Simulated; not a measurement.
# Rh: from the start to rest

The start is Rh, a known structure type filled with other elements, at an estimated volume. Where does it settle when we relax cell and atoms, and what is it like there?

Program: an electronic-structure code. Level of theory: DFT, PBEsol, no spin polarisation, plane waves, PAW. These are calculated values, not measurements.

**Experimental background.**

“Strong-coupling superconductivity of SrIr2 and SrRh2: Phonon engineering of metallic Ir and Rh”, 2021, arxiv:2108.03692 quotes, for a bulk crystal of Rh: lattice constant a 3.803 Å.

The runs below are set against these values where they give the same quantity.

## (1) The cell

Symmetry: Fm-3m, No. 225, cubic system. Conventional cell: a = 3.815 Å, b = 3.815 Å, c = 3.815 Å, α = 90.00°, β = 90.00°, γ = 90.00°. Rh (site symmetry m-3m) is surrounded by 12 Rh at 2.70 Å.

In its conventional cell, by symmetry (the run takes the cell typed in the input):

```cif
data_structure
_symmetry_space_group_name_H-M 'Fm-3m'
_symmetry_Int_Tables_number 225
_cell_length_a 3.8151
_cell_length_b 3.8151
_cell_length_c 3.8151
_cell_angle_alpha 90.000
_cell_angle_beta 90.000
_cell_angle_gamma 90.000
_cell_volume 55.53
loop_
_atom_site_label
_atom_site_type_symbol
_atom_site_symmetry_multiplicity
_atom_site_Wyckoff_symbol
_atom_site_fract_x
_atom_site_fract_y
_atom_site_fract_z
_atom_site_occupancy
Rh1 Rh 4 a 0.00000 0.00000 0.00000 1
```

The first density is read from a saved solution for the starting cell.

## (2) The walk to rest

input.yaml

```yaml
crystal:
  lattice:
    - [0.0, 1.907574, 1.907574]
    - [1.907574, 0.0, 1.907574]
    - [1.907574, 1.907574, 0.0]
  atoms:
    - { symbol: Rh, position: [0.0, 0.0, 0.0] }
  symmetry: { tolerance: 0.0003 }
kpoints:
  mp_grid: { grid: [15, 15, 15], shift: [0, 0, 0] }
magnetization:
  spin_polarized: false
scf:
  occupations: { method: fermi_dirac }
  lower_state_search: "off"
hamiltonian:
  pseudopotentials: { kind: paw }
  xc: pbesol
basis:
  ecutwfc: 420
  fft_grid_basis: typed
relax:
  max_steps: 60
  cell: { p_target: 0.0 }
output:
  forces: true
  stress: true
  eigenvalues: true
  bader: true
  populations: true
  elf: true
  write_potential: true
  volumetric_format: npy
  dos:
    e_range: [-12, 8]
    de: 0.05
    projected: { site_lists: { Rh: [Rh] } }
checkpoint:
  read: saved_state
```

On the command line:

```bash
dft run input.yaml --threads 2 --pin off --max-ram 3584MiB --backend cpu --events-out ev --progress --plain --runs-dir out
```

The log of the run:

```text
Warning: checkpoint.read: basis.xc_grid differs: saved 1, current 2 (points along each axis for each point of the dense box; where the key is left out runs that use forces, runs that use the stress, dielectric runs by a finite field, finite-displacement phonons, runs of phonons.displacement_patterns under a GGA or a meta-GGA, phonons by method: dfpt, dielectric runs by the response, runs on support functions, runs on PAW files under a meta-GGA or a hybrid on one, runs at kind: all_electron or under a hybrid on a GGA, runs under a text's formulas of a gradient, and runs on PAW files that evaluate rPW86 or Becke's exchange or LYP's correlation can take a finer level, which can go by the root key accuracy; a number is taken as typed: the saved number, typed, holds this deck to the state's level, where the deck is accepted there); the SCF iterates at this deck's level from the saved density; a trajectory continued from that state goes on on another energy surface; basis.xc_grid: 1, typed and accepted, keeps it on the saved one
Warning: RAYON_NUM_THREADS=2 ignored (pool sized by the plan → 2); use --threads N
Engine: dft, aarch64-unknown-linux-gnu
Pseudopotentials: kind: paw
Pseudopotential: Rh, paw, valence charge 17, recommended cutoff 420 eV (normal), Rh.paw
Functional definition: PBEsol
  exchange = pbesol_x
  correlation = pbesol_c
Crystal: 1 atoms, lattice volume = 13.883 Å³
Basis set: ecut = 420 eV, 283 PW (Γ), exchange–correlation on 40×40×40 points (8 copies of the dense FFT grid, shifted against one another)
Bands: 13, of which v1, the nominal top of the filled ones, is band 9 counted from 1 (8 counted from 0)
Symmetry: 48 space group operations
Space group: Fm-3m (ITA 225), of the structure as read, at distance tolerance 7.2e-4 Å
k-points: 120 of 3375
Non-local potential: Rh, projectors of the file, l = 0: 3, l = 1: 2, l = 2: 2, l = 3: 1
PAW form: soft (Blöchl's): semilocal exchange-correlation on the pseudo side does not see the compensation charge
PAW frozen core: Rh, regenerated for the run's functional, and the local potential with it (the file was generated under x = pbe(κ = 0.804, μ = 0.2195149727645171), c = pbe(β = 0.06672455060314922))
PAW one-centre angular grid: Rh, 590 points (default); XC on 64 Gauss nodes
Initial density: read from a saved state, or passed on in memory by an earlier SCF of this step, an earlier step, the calling program or the single point that the run made first
Initial wavefunctions: pseudopotential atomic-orbital guess
Functional: x = pbesol(κ = 0.804, μ = 0.12345679012345678), c = pbesol(β = 0.046)
iter 1 solved again at ethr=6.86e-6 eV; its pass at ethr=3.10e-3 eV (dr2=1.17e-3 eV) is discarded
SCF iter   1: F=—  HF=-6338.759135 eV  |F-HF|=—  |Δ(HF+E_count)|=         —  Δρ=3.95e-3  dr2=1.20e-3  ethr=6.86e-6  ⟨swp⟩=2.0  Hψ=11339  notcnv=0
preconditioner: auto → none  [metal: Δε(μ)=0.010 eV  Ē_g=13.816 eV  σ=0.100 eV  W_gap=0.03  n_scr=0 (ndim 8)  ℏωp=29.9 eV  f_vac=0.000  D(μ)=1.31/eV (n_scr^D=14)]
SCF iter   2: F=—  HF=-6338.758891 eV  |F-HF|=—  |Δ(HF+E_count)|=   2.44e-4  Δρ=1.74e-3  dr2=1.33e-4  ethr=6.86e-6  ⟨swp⟩=2.2  Hψ=2203  notcnv=0
SCF iter   3: F=—  HF=-6338.758862 eV  |F-HF|=—  |Δ(HF+E_count)|=   2.99e-5  Δρ=8.36e-4  dr2=1.66e-5  ethr=7.84e-7  ⟨swp⟩=2.7  Hψ=2499  notcnv=0
SCF iter   4: F=—  HF=-6338.758863 eV  |F-HF|=—  |Δ(HF+E_count)|=   1.14e-6  Δρ=1.13e-4  dr2=2.69e-7  ethr=9.78e-8  ⟨swp⟩=1.0  Hψ=1560  notcnv=0
SCF iter   5: F=-6338.758863 eV  HF=-6338.758863 eV  |F-HF|=2.42e-10  |Δ(HF+E_count)|=   1.94e-7  Δρ=6.81e-6  dr2=1.96e-9  ethr=5.88e-10  ⟨swp⟩=7.0  Hψ=7978  notcnv=0
SCF 1 converged in 5 iterations: F = -6338.758863 eV  dr2 = 1.96e-9
relax step   1: F+E_penalty+E_count = -6338.75886288 eV  Δ(F+E_penalty+E_count) = +0.000e0 eV  max|allowed force component| = 0.000e0 eV/Å  Δτ_max = 0.0000 Å  P = -7.291 GPa  Ω = 13.883 Å³  (5 SCF iters, dr2 threshold 1.00e-7 eV, accepted)
Crystal: 1 atoms, lattice volume = 13.202 Å³
Basis set: ecut = 420 eV, 259 PW (Γ), exchange–correlation on 40×40×40 points (8 copies of the dense FFT grid, shifted against one another)
Initial density: handed on by an earlier stage of this run
Initial wavefunctions: those handed on with the density
iter 1 solved again at ethr=1.98e-5 eV; its pass at ethr=3.10e-3 eV (dr2=3.37e-3 eV) is discarded
SCF iter   1: F=—  HF=-6338.761377 eV  |F-HF|=—  |Δ(HF+E_count)|=         —  Δρ=5.03e-3  dr2=2.81e-3  ethr=1.98e-5  ⟨swp⟩=1.0  Hψ=10942  notcnv=0
preconditioner: auto → none  [metal: Δε(μ)=0.007 eV  Ē_g=14.384 eV  σ=0.100 eV  W_gap=0.02  n_scr=0 (ndim 8)  ℏωp=30.7 eV  f_vac=0.000  D(μ)=1.19/eV (n_scr^D=14)]
SCF iter   2: F=—  HF=-6338.760741 eV  |F-HF|=—  |Δ(HF+E_count)|=   6.37e-4  Δρ=2.34e-3  dr2=2.88e-4  ethr=1.66e-5  ⟨swp⟩=2.1  Hψ=2165  notcnv=0
SCF iter   3: F=—  HF=-6338.760689 eV  |F-HF|=—  |Δ(HF+E_count)|=   5.17e-5  Δρ=9.85e-4  dr2=3.94e-5  ethr=1.69e-6  ⟨swp⟩=2.8  Hψ=2452  notcnv=0
SCF iter   4: F=—  HF=-6338.760695 eV  |F-HF|=—  |Δ(HF+E_count)|=   5.76e-6  Δρ=9.66e-5  dr2=2.99e-7  ethr=2.32e-7  ⟨swp⟩=1.0  Hψ=1565  notcnv=0
SCF iter   5: F=-6338.760695 eV  HF=-6338.760695 eV  |F-HF|=3.00e-10  |Δ(HF+E_count)|=   3.43e-7  Δρ=9.26e-6  dr2=1.76e-9  ethr=5.88e-10  ⟨swp⟩=8.0  Hψ=9688  notcnv=0
SCF 2 converged in 5 iterations: F = -6338.760695 eV  dr2 = 1.76e-9
relax step   2: F+E_penalty+E_count = -6338.76069498 eV  Δ(F+E_penalty+E_count) = -1.832e-3 eV  max|allowed force component| = 0.000e0 eV/Å  Δτ_max = 0.0000 Å  P = +7.368 GPa  Ω = 13.202 Å³  energy of the carried Pulay correction = +3.964e-4 eV  (5 SCF iters, dr2 threshold 1.00e-7 eV, accepted)
Crystal: 1 atoms, lattice volume = 13.536 Å³
iter 1 solved again at ethr=3.54e-6 eV; its pass at ethr=3.10e-3 eV (dr2=6.02e-4 eV) is discarded
SCF iter   1: F=—  HF=-6338.767726 eV  |F-HF|=—  |Δ(HF+E_count)|=         —  Δρ=2.45e-3  dr2=6.89e-4  ethr=3.54e-6  ⟨swp⟩=1.5  Hψ=10478  notcnv=0
preconditioner: auto → none  [metal: Δε(μ)=0.010 eV  Ē_g=14.110 eV  σ=0.100 eV  W_gap=0.02  n_scr=0 (ndim 8)  ℏωp=30.3 eV  f_vac=0.000  D(μ)=1.26/eV (n_scr^D=14)]
SCF iter   2: F=—  HF=-6338.767578 eV  |F-HF|=—  |Δ(HF+E_count)|=   1.48e-4  Δρ=1.18e-3  dr2=7.72e-5  ethr=3.54e-6  ⟨swp⟩=2.2  Hψ=2260  notcnv=0
SCF iter   3: F=—  HF=-6338.767565 eV  |F-HF|=—  |Δ(HF+E_count)|=   1.33e-5  Δρ=4.95e-4  dr2=1.05e-5  ethr=4.54e-7  ⟨swp⟩=2.7  Hψ=2397  notcnv=0
SCF iter   4: F=-6338.767567 eV  HF=-6338.767567 eV  |F-HF|=7.05e-8  |Δ(HF+E_count)|=   2.19e-6  Δρ=4.98e-5  dr2=7.67e-8  ethr=5.88e-10  ⟨swp⟩=6.8  Hψ=9131  notcnv=0
SCF 3 converged in 4 iterations: F = -6338.767567 eV  dr2 = 7.67e-8
relax step   3: F+E_penalty+E_count = -6338.76756734 eV  Δ(F+E_penalty+E_count) = -6.872e-3 eV  max|allowed force component| = 0.000e0 eV/Å  Δτ_max = 0.0000 Å  P = -0.381 GPa  Ω = 13.536 Å³  energy of the carried Pulay correction = +1.997e-4 eV  (4 SCF iters, dr2 threshold 1.00e-7 eV, accepted)
Crystal: 1 atoms, lattice volume = 13.519 Å³
iter 1 solved again at ethr=9.30e-9 eV; its pass at ethr=3.10e-3 eV (dr2=1.58e-6 eV) is discarded
SCF iter   1: F=—  HF=-6338.767599 eV  |F-HF|=—  |Δ(HF+E_count)|=         —  Δρ=1.14e-4  dr2=1.67e-6  ethr=9.30e-9  ⟨swp⟩=2.0  Hψ=10052  notcnv=0
preconditioner: auto → none  [metal: Δε(μ)=0.008 eV  Ē_g=14.117 eV  σ=0.100 eV  W_gap=0.02  n_scr=0 (ndim 8)  ℏωp=30.3 eV  f_vac=0.000  D(μ)=1.25/eV (n_scr^D=14)]
SCF iter   2: F=—  HF=-6338.767598 eV  |F-HF|=—  |Δ(HF+E_count)|=   5.42e-7  Δρ=4.56e-5  dr2=1.53e-7  ethr=9.30e-9  ⟨swp⟩=2.2  Hψ=2259  notcnv=0
SCF iter   3: F=-6338.767598 eV  HF=-6338.767598 eV  |F-HF|=4.69e-9  |Δ(HF+E_count)|=   5.20e-8  Δρ=1.41e-5  dr2=9.38e-9  ethr=5.88e-10  ⟨swp⟩=7.2  Hψ=8256  notcnv=0
SCF 4 converged in 3 iterations: F = -6338.767598 eV  dr2 = 9.38e-9
relax step   4: F+E_penalty+E_count = -6338.76759802 eV  Δ(F+E_penalty+E_count) = -3.068e-5 eV  max|allowed force component| = 0.000e0 eV/Å  Δτ_max = 0.0000 Å  P = -0.018 GPa  Ω = 13.519 Å³  energy of the carried Pulay correction = +2.095e-4 eV  (3 SCF iters, dr2 threshold 1.00e-7 eV, accepted)
Basis set: ecut = 420 eV, 259 PW (Γ), exchange–correlation on 36×36×36 points (8 copies of the dense FFT grid, shifted against one another)
Initial wavefunctions: pseudopotential atomic-orbital guess (no wavefunctions were taken with the density)
iter 1 solved again at ethr=1.25e-8 eV; its pass at ethr=3.10e-3 eV (dr2=2.13e-6 eV) is discarded
SCF iter   1: F=—  HF=-6338.767382 eV  |F-HF|=—  |Δ(HF+E_count)|=         —  Δρ=6.52e-5  dr2=9.22e-8  ethr=1.25e-8  ⟨swp⟩=3.2  Hψ=13073  notcnv=0
preconditioner: auto → none  [metal: Δε(μ)=0.008 eV  Ē_g=14.118 eV  σ=0.100 eV  W_gap=0.02  n_scr=0 (ndim 8)  ℏωp=30.3 eV  f_vac=0.000  D(μ)=1.25/eV (n_scr^D=14)]
SCF iter   2: F=—  HF=-6338.767383 eV  |F-HF|=—  |Δ(HF+E_count)|=   1.53e-6  Δρ=2.89e-5  dr2=1.74e-8  ethr=5.42e-10  ⟨swp⟩=2.1  Hψ=2608  notcnv=0
SCF iter   3: F=—  HF=-6338.767383 eV  |F-HF|=—  |Δ(HF+E_count)|=   5.69e-9  Δρ=7.87e-6  dr2=3.75e-9  ethr=1.02e-10  ⟨swp⟩=2.3  Hψ=2001  notcnv=0
SCF iter   4: F=—  HF=-6338.767383 eV  |F-HF|=—  |Δ(HF+E_count)|=  4.91e-10  Δρ=1.72e-6  dr2=4.69e-11  ethr=2.21e-11  ⟨swp⟩=2.9  Hψ=2616  notcnv=0
SCF iter   5: F=-6338.767383 eV  HF=-6338.767383 eV  |F-HF|=0.00e0  |Δ(HF+E_count)|=  9.82e-11  Δρ=7.35e-8  dr2=1.34e-13  ethr=1.00e-12  ⟨swp⟩=5.0  Hψ=5812  notcnv=0
SCF 5 converged in 5 iterations: F = -6338.767383 eV  dr2 = 1.34e-13
relax step   5: F+E_penalty+E_count = -6338.76738322 eV  Δ(F+E_penalty+E_count) = +2.148e-4 eV  max|allowed force component| = 0.000e0 eV/Å  Δτ_max = 0.0000 Å  P = -0.014 GPa  Ω = 13.519 Å³  stress off target by 1.44e-2 GPa  SCF on the basis re-selected at this cell (its energy is not comparable with the rows above)  (5 SCF iters)
basis re-selected at this cell: Δ(F+E_penalty+E_count) = +2.148e-4 eV, ΔP = +0.003 GPa vs the last step (what re-selecting the basis moved, of the pressure what is left beyond the Pulay correction that the steps carried, after the strain that the cell walked since its last selection, with what the two solves' SCF thresholds leave and, on support functions, any second-order correction that the steps lacked; it is no measure of the basis error at this ecutwfc). The dense FFT grid was sized anew with the basis: this SCF ran on 18×18×18 points, the steps before it on 20×20×20, so part of this shift can come from that change (see relax.cell in the input reference). This SCF's stress stands 1.44e-2 GPa from its target on what of the cell is left free (relax.cell.stress_tol is 5.00e-2 GPa) and its largest allowed force component is 0.00e0 eV/Å (relax.f_tol is 1.00e-2 eV/Å): within both
SCF converged after 5 iterations
Free energy (F): -6338.767383 eV
Harris-Foulkes:  -6338.767383 eV  (|F-HF|=0.00e0)
Internal energy: -6338.725373 eV  (E = F + TS)
E sigma→0 (E₀):  -6338.746378 eV
Entropy (-TS):   -0.042011 eV (-42.011 meV/atom)
Fermi energy:    22.725780 eV
--- Per-component energies (eV) ---
  E_band       = -80.377065
  E_kinetic    = 573.666679
  E_local      = -1542.598156  (includes V_loc(G=0)·N_el)
  E_nonlocal   = 356.269964
  E_hartree    = 541.059812
  E_xc         = -220.831385
  E_vxc        = -278.258781  (∫ρ·V_xc dr)
  E_paw        = -3523.792611  (= ΣΔE_a)
  E_vpaw       = -271.577208  (= ΣTr[D̂ρ^β])
  E_aug_tail   = 0.000803  (compensation charges beyond the density's cutoff)
  E_ewald      = -2522.776679
  E_core_change = 0.276200  (= ΣΔE_core)
  E_smearing   = -0.042011  (= −TS)
  E_closure    = -0.000000  (closes the sum)
  Σ components = -6338.767383   (vs F -6338.767383, Δ=0.00e0)
--- Forces (eV/Å), atoms counted from 1 ---
  atom   1  Rh    -0.00000000    -0.00000000    -0.00000000
  max |Σ_I F_I| component: 2.47e-32 eV/Å
--- Stress (GPa, compression-positive) ---
       -0.014373      -0.000000      -0.000000
       -0.000000      -0.014373      -0.000000
       -0.000000      -0.000000      -0.014373
  P = ⅓ Tr σ = -0.0144 GPa (-0.144 kbar)
--- Band table (eV; the first three rows and the last of 120) ---
  k-point 0: bands = ["-56.1403", "-23.6049", "-23.6049", "-23.6049", "14.5514", "19.5485", "19.5485", "19.5485", "21.7167", "21.7167", "38.4449", "43.8603", "43.8603"]
  k-point 1: bands = ["-56.1351", "-23.6399", "-23.6096", "-23.6096", "14.7332", "19.4672", "19.6203", "19.6203", "21.6765", "21.6765", "38.7090", "42.9581", "44.1250"]
  k-point 2: bands = ["-56.1202", "-23.7382", "-23.6229", "-23.6229", "15.2422", "19.2831", "19.7938", "19.7938", "21.6069", "21.6069", "39.3790", "41.1969", "44.8897"]
  k-point 119: bands = ["-55.9785", "-24.1388", "-24.1033", "-23.8904", "17.5598", "18.5186", "19.0936", "21.5128", "23.6761", "32.0865", "32.1351", "34.4138", "35.9240"]
--- Relaxed structure (4 steps of the walk, 4 accepted, 1 SCFs on fresh bases) ---
  F+E_penalty+E_count = -6338.76738322 eV   max|allowed force component| = 0.000e0 eV/Å   (the final SCF, on the basis selected at the relaxed cell)
  cell:  # Å, volume = 13.5189 Å³
    - [1.2993198683883754e-33, 1.8907631038279273, 1.8907631038279273]
    - [1.8907631038279273, 1.655995910691067e-33, 1.8907631038279273]
    - [1.8907631038279273, 1.8907631038279273, 1.2738430082238973e-34]
  atoms:
    - { symbol: Rh, position: [0.0, 0.0, 0.0] }
--- Löwdin populations: 1 site ---
  site symbol       q [e]
     0     Rh     16.8922
  spilling = 0.006339 (of n_electrons = 17.000000)
--- Bader charges: 1 site ---
  site symbol  charge [e]  shift [e]
     0     Rh      0.0000     0.0000
  estimated error of the sums over rays = 6.3e-7 e
```

It took 4.5 s on 2 threads of Arm Neoverse V2, shared host; peak memory 0.3 GiB.

The steps of the relaxation:

```tsv
step	energy from step 1 (eV/cell)	largest force component (eV/Å)	pressure (GPa)	volume (Å³)
1	0.0000	0.0000	-7.29	13.88
2	-0.0018	0.0000	7.37	13.20
3	-0.0087	0.0000	-0.38	13.54
4	-0.0087	0.0000	-0.02	13.52
5	-0.0085	0.0000	-0.01	13.52
```

Step 1 is the start. Step 5 repeats the geometry before on a plane-wave basis chosen anew for that cell, so the energy can jump there without any move; the table keeps such jumps.

| input's cell | before | after | change |
| --- | --- | --- | --- |
| a (Å) | 2.698 | 2.674 | -0.9 % |
| b (Å) | 2.698 | 2.674 | -0.9 % |
| c (Å) | 2.698 | 2.674 | -0.9 % |
| volume (Å³/atom) | 13.88 | 13.52 | -2.6 % |

## (3) States by energy

States per cell by energy window, from dos.tsv and pdos.tsv (tetrahedra; eV from the Fermi level):

```tsv
from	to	total	Rh s	Rh d
-8.0	-7.0	0.05	0.05	0.00
-7.0	-6.0	0.30	0.13	0.16
-6.0	-5.0	1.69	0.24	1.43
-5.0	-4.0	1.24	0.05	1.17
-4.0	-3.0	1.38	0.07	1.28
-3.0	-2.0	1.75	0.09	1.61
-2.0	-1.0	1.37	0.06	1.28
-1.0	0.0	1.19	0.05	1.12
0.0	1.0	1.52	0.04	1.46
1.0	2.0	0.23	0.08	0.13
2.0	3.0	0.24	0.10	0.09
3.0	4.0	0.25	0.11	0.06
4.0	5.0	0.24	0.10	0.04
```

## (4) Atomic charges

By element, from the tables in the log (a charge is positive for electrons lost): Löwdin charges also hold the electrons that the projection spills.

```tsv
element	atoms	Bader charge (e)	Bader volume (Å³)	Löwdin charge (e)
Rh	1	0.00	13.5	+0.11
```

The Löwdin projection spills 0.6 % of the electrons and depends on the orbitals chosen; where it disagrees with Bader's partition, neither is an observable.

## (5) Fields in real space

Maps in the plane spanned by b and c at height 0.000 along a (axes of the input's cell), one cell: b runs left to right (8 points from zero), c bottom to top (8 points), 60° apart. Near the nuclei they are pseudo-fields.

Valence density. Ten steps from '0' (0.30 e/Å³) to '9' (15.20 e/Å³), finer at the low end (step k begins (100^(k/10) - 1)/99 of the way up):
```
99741147
67641014
24421001
01110111
21001244
64101467
97411479
99620269
```

ELF. Ten even steps from '0' (0.22) to '9' (0.77):
```
99820028
68620002
02200000
10001000
00000022
62000268
98200289
99601069
```

Atoms within 0.2 Å of the plane, in fractions of b and c: Rh at (0.00, 0.00).

At the density minimum on some short contacts:

```tsv
contact	length (Å)	minimum at (fraction)	density (e/Å³)	ELF
Rh1–Rh1	2.674	0.50	0.383	0.28
```

```
fraction  Rh1–Rh1
     0.2     6.23
     0.3     1.89
     0.4    0.566
     0.5    0.383
     0.6    0.566
     0.7     1.89
     0.8     6.23
```

(Smooth valence density in e/Å³ at fractions of each contact.)

## (6) What came out

| quantity | value |
| --- | --- |
| moves | 3 |
| energy gained | 8.7 meV/atom |
| largest move | 0.00 Å |
| space group (0.01 Å), before / after | Fm-3m / Fm-3m |
| cell | a = 2.674 Å, b = 2.674 Å, c = 2.674 Å, α = 60.00°, β = 60.00°, γ = 60.00° |
| volume | 13.52 Å³/atom (-2.6 %) |
| pressure at the end | -0.01 GPa |
| character | metal |
| density of states, mean within 0.25 eV of the Fermi level | 1.3 per eV per cell |

In words: The volume shrank by 2.6 %, and the atoms end where they began within the cell; the energy fell by 8.7 meV per atom. It is a metal; within 0.25 eV of the Fermi level the density of states averages 1.3 per eV per cell, mostly Rh d (97 %).

A measured lattice constant a of Rh is 3.803 Å (quoted in “Strong-coupling superconductivity of SrIr2 and SrRh2: Phonon engineering of metallic Ir and Rh”, 2021, arxiv:2108.03692); the calculated 3.782 Å misses it by -0.6 %. The calculation has no thermal expansion or zero-point motion, which count for tenths of a per cent.

Caveats: many states at the Fermi level without spin polarisation, so a magnetic state may lie lower.
